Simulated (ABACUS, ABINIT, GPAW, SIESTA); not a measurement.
CSO: 4 runs at one level of theory

```xyz
3
Lattice="2.6007 -3.6279 0.0000 2.6007 3.6279 0.0000 -0.9310 0.0000 4.1416" Properties=species:S:1:pos:R:3 pbc="T T T"
S     0.6981   -0.0102    4.0996
O     3.6845   -0.0325    1.7736
C     2.8024   -0.0136    1.0945
```

The cell comes from a database or a generator and needn't be the stable form of this composition.

Atoms were shifted at random by some hundredths of an Å from the given cell, which wasn't relaxed again for these runs.

Alike in all runs: task single point; functional PBEsol; k mesh 7 × 7 × 7; occupations fermi-dirac, width 0.05 eV; no spin polarisation; no spin-orbit coupling. Pressure is positive in compression and, in plane waves, holds the error of the finite cutoff.

```csv
program and potentials,plane-wave cutoff (eV),notes,pressure (GPa),largest force (eV/Å),energy over the undisturbed cell (meV/atom)
"ABACUS, PseudoDojo NC SR 0.4.1 PBEsol standard, plane waves",1143,-,1.56,7.903,82.21
"ABINIT, PseudoDojo NC SR PBEsol v0.4.1 standard",1143,-,1.56,7.903,-
"GPAW, PAW data sets generated for this functional",800,-,1.85,8.265,-
"SIESTA, files PseudoDojo sr-pbesol-0.4.1-standard, DZP (energy shift 0.003 Ry)",-,atomic basis,4.46,10.449,115.13
```

Force on atom 3 (C), eV/Å:

```
                                                        program and potentials       x      y       z
                   ABACUS, PseudoDojo NC SR 0.4.1 PBEsol standard, plane waves  -5.692  0.019  -5.483
                               ABINIT, PseudoDojo NC SR PBEsol v0.4.1 standard  -5.692  0.019  -5.483
                             GPAW, PAW data sets generated for this functional  -5.987  0.026  -5.699
SIESTA, files PseudoDojo sr-pbesol-0.4.1-standard, DZP (energy shift 0.003 Ry)  -7.784  0.074  -6.970
```

The pressure spans 1.56 (ABACUS, PseudoDojo NC SR 0.4.1 PBEsol standard, plane waves) to 4.46 GPa (SIESTA, files PseudoDojo sr-pbesol-0.4.1-standard, DZP (energy shift 0.003 Ry)). The pressure on the cell as given of SIESTA, files PseudoDojo sr-pbesol-0.4.1-standard, DZP (energy shift 0.003 Ry) lies far from the others; the cause wasn't traced. Rows in atomic bases carry the error of their basis and grid, which can be large.

Differences between rows come from potentials, basis sets and numerical settings, since the functional is the same but for its coding. Runs on potential files found faulty are left out.

Wall times with 3 atoms in the input: PBEsol single point in GPAW, 3.3 min on one thread. The hosts were shared with other jobs, which can slow a run.
